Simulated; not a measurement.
## Field gradients at the nuclei of BaGaGeH

```yaml
crystal:
  lattice:
    - [4.37580, 0.00000, 0.00000]
    - [-2.18790, 3.78955, 0.00000]
    - [0.00000, 0.00000, 5.26870]
  atoms:
    - { symbol: Ba, position: [0.33333, 0.66667, 0.00000] }
    - { symbol: Ga, position: [0.00000, 0.00000, 0.55060] }
    - { symbol: Ge, position: [0.66667, 0.33333, 0.44630] }
    - { symbol: H, position: [0.00000, 0.00000, 0.88300] }
```

Atom numbers follow the list: Ba1, Ga2, Ge3, H4.

The cell comes from COD entry 4124024, which wasn't checked; take it as a given geometry.

Levels of theory: DFT, PBEsol, all-electron PAW with datasets made for the crystal, scalar-relativistic; DFT, PBEsol, PAW with the program's default frozen-core files, scalar-relativistic.

For the crystal-made all-electron datasets (AE datasets): a Γ-centred 8×8×6 k mesh, Fermi–Dirac smearing of 0.02 eV, cutoff 360 eV (chosen by the program for this cell), no spin polarisation. PAW takes a cutoff of 420 eV at this cell (files made with PBE, cores remade for this functional). The runs share mesh, smearing and spin set-up.

Spin–orbit coupling is left out, which moves gradients at and beside heavy atoms by some per cent and at worst by a factor of two.

Vzz is the principal value of largest size of the traceless field-gradient tensor, in 10²¹ V/m², and η = (Vxx − Vyy)/Vzz with |Vzz| ≥ |Vyy| ≥ |Vxx|.

| site | site symmetry | Vzz (η), AE datasets | Vzz (η), PAW |
| --- | --- | --- | --- |
| Ba1 | 3m. | 4.74 (η = 0.00) | 4.71 (η = 0.00) |
| Ga2 | 3m. | 2.21 (η = 0.00) | 2.19 (η = 0.00) |
| Ge3 | 3m. | -8.07 (η = 0.00) | -8.06 (η = 0.00) |
| H4 | 3m. | 0.35 (η = 0.00) | 0.36 (η = 0.00) |

The Cartesian tensor at Ge3 from AE datasets, in 10²¹ V/m²:

```
 4.03  0.00  0.00
 0.00  4.03  0.00
 0.00  0.00 -8.07
```

Timing: of two timed runs behind this (inputs of 4 atoms), the shorter took 55 s of wall time and the longer 76 s, on one thread of Arm Neoverse V2. Launch command: `dft run input.yaml --threads 1 --pin off --max-ram 4096MiB --backend cpu --events-out ev --progress --plain --runs-dir out`. The hosts were shared, and the program was a development build.
